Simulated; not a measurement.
Theory: DFT PBE, scalar-relativistic, plane waves, PAW. Settings: cutoff 420 eV, Γ-centred meshes spaced at most about 0.3 Å⁻¹, and about 0.25 Å⁻¹ or finer for metals (2π included), Gaussian smearing. Spin is collinear in cells that carry moments; the others ran without spin or lost their moments.

Temperature and zero-point effects are left out.

Two relaxed structures of YbPO₄:

A. (no moments)

```
CELL_PARAMETERS angstrom
-3.47005 3.47005 3.02978
3.47005 -3.47005 3.02978
3.47005 3.47005 -3.02978
ATOMIC_POSITIONS crystal
Yb 0.25000 0.75000 0.50000
Yb 0.50000 0.50000 0.00000
P 0.00000 0.00000 0.00000
P 0.75000 0.25000 0.50000
O 0.08522 0.41025 0.67496
O 0.16026 0.98529 0.82504
O 0.16026 0.33522 0.17496
O 0.73529 0.41025 0.32504
O 0.58974 0.26471 0.67496
O 0.66478 0.83974 0.82504
O 0.01471 0.83974 0.17496
O 0.58974 0.91478 0.32504
```

B. (parallel moments up to 0.8 μB)

```
CELL_PARAMETERS angstrom
3.47654 -3.07581 0.00000
3.47654 3.07581 0.00000
0.00000 0.00000 6.92227
ATOMIC_POSITIONS crystal
Yb 0.63344 0.36656 0.25000
Yb 0.36656 0.63344 0.75000
P 0.14429 0.85571 0.25000
P 0.85571 0.14429 0.75000
O 0.30037 0.69963 0.42693
O 0.69963 0.30037 0.92693
O 0.30037 0.69963 0.07307
O 0.69963 0.30037 0.57307
O 0.18363 0.17405 0.75000
O 0.81637 0.82595 0.25000
O 0.82595 0.81637 0.75000
O 0.17405 0.18363 0.25000
```

Task: Which is lower in energy, and by how much?

Result: They are level within the accuracy (under 1 meV/atom apart). A has the zircon type, space group I4_1/amd (No. 141), 12.2 Å³/atom and no gap on its mesh; B has space group Cmcm (No. 63), 12.3 Å³/atom and no gap. Their magnetic states differ too, which can make part of the margin. In A, around Yb lie 8 O at 2.32–2.39 Å and 2 P at 3.03 Å; P is surrounded by 4 O at 1.55 Å and 2 Yb at 3.03 Å; O is surrounded by 1 P at 1.55 Å and 2 Yb at 2.32–2.39 Å. In B, Yb is surrounded by 6 O at 2.27–2.39 Å, 2 O at 2.55 Å and 2 P at 3.01–3.14 Å; around P lie 4 O at 1.55–1.56 Å, 2 Yb at 3.01–3.14 Å and 2 O at 3.11 Å; around O on its first site lie 1 P at 1.56 Å and 2 Yb at 2.27–2.39 Å; 1 more site not described. Both come from invented guesses. The lowest form computed is the arrangement of A with parallel moments up to 0.8 μB (I4_1/amd), 25 meV/atom below it.

For metals, differences of a few meV/atom aren't resolved. In such compounds of Yb a zero gap at this level may well be an artefact, since no Hubbard U is applied. The magnetic state reached may not be the lowest. Cells relaxed within their symmetry can be saddle points. Some structure types and database cells were kept out of the candidates from the start, so a known form may be missing.
